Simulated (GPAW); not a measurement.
The system is PtS2.

```xyz
3
Lattice="3.5432 0.0000 0.0000 -1.7716 3.0685 0.0000 0.0000 0.0000 5.0388" Properties=species:S:1:pos:R:3 pbc="T T T"
Pt    0.0000    0.0000    0.0000
S     1.7716    1.0228    3.8950
S     0.0000    2.0457    1.1438
```

| Item | Value |
| --- | --- |
| Program | GPAW 26.7.0 |
| Task | relaxation of cell and atoms |
| Functional | PBEsol |
| Dispersion | D3(BJ) |
| Potentials or basis | PAW data sets generated in the run's folder for this functional |
| Cutoff | 600 eV |
| Basis | pw |
| k mesh | 6 × 6 × 4 |
| Occupations | fermi-dirac, width 0.05 eV |
| Spin | no spin polarisation |

At the start: pressure 3.1 GPa; volume 18.26 Å³/atom.

Q: How do energy, volume and symmetry change on relaxing?

A: Over 14 steps the energy falls by 58.4 meV/atom and the volume is 16.14 Å³/atom (-11.6 %); space group P-3m1 (No. 164, to 0.05 Å).

Step by step:
| step | energy change (eV) | largest force (eV/Å) | pressure (GPa) | volume (Å³) |
| --- | --- | --- | --- | --- |
| 1 | 0.0000 | 0.9841 | 3.13 | 54.78 |
| 2 | -0.0277 | 0.7113 | 1.09 | 55.06 |
| 3 | -0.0556 | 0.1904 | -2.47 | 55.40 |
| 4 | -0.0612 | 0.0957 | -2.88 | 55.24 |
| 5 | -0.0819 | 0.1628 | -3.12 | 53.99 |
| 6 | -0.0939 | 0.2080 | -1.96 | 52.73 |
| 7 | -0.1016 | 0.1126 | -0.15 | 51.68 |
| 8 | -0.1072 | 0.0093 | 1.11 | 51.14 |
| 9 | -0.1176 | 0.1826 | 2.58 | 50.39 |
| 10 | -0.1364 | 0.3759 | 4.09 | 49.15 |
| 11 | -0.1575 | 0.4107 | 4.41 | 47.68 |
| 12 | -0.1697 | 0.2800 | 2.08 | 48.14 |
| 13 | -0.1751 | 0.0544 | 0.23 | 48.40 |
| 14 | -0.1753 | 0.0025 | -0.02 | 48.43 |

Final structure:
```cif
data_structure
_symmetry_space_group_name_H-M 'P 1'
_symmetry_Int_Tables_number 1
_cell_length_a 3.5604
_cell_length_b 3.5604
_cell_length_c 4.4118
_cell_angle_alpha 90.000
_cell_angle_beta 90.000
_cell_angle_gamma 120.000
_cell_volume 48.43
loop_
_atom_site_label
_atom_site_type_symbol
_atom_site_fract_x
_atom_site_fract_y
_atom_site_fract_z
_atom_site_occupancy
Pt1 Pt 0.00000 0.00000 0.00000 1
S1 S 0.66667 0.33333 0.73064 1
S2 S 0.33333 0.66667 0.26936 1
```

Caveat: the real-space grid changes only in steps as the cell moves; pairwise dispersion overbinds metals, which lowers pressure and volume.

Timing: the PBEsol+D3(BJ) cell relaxation behind this (3 atoms in its input) took 5.3 min on one thread of Intel Xeon Platinum 8259CL (Skylake/Cascade Lake). The host was shared, so the time is rough.
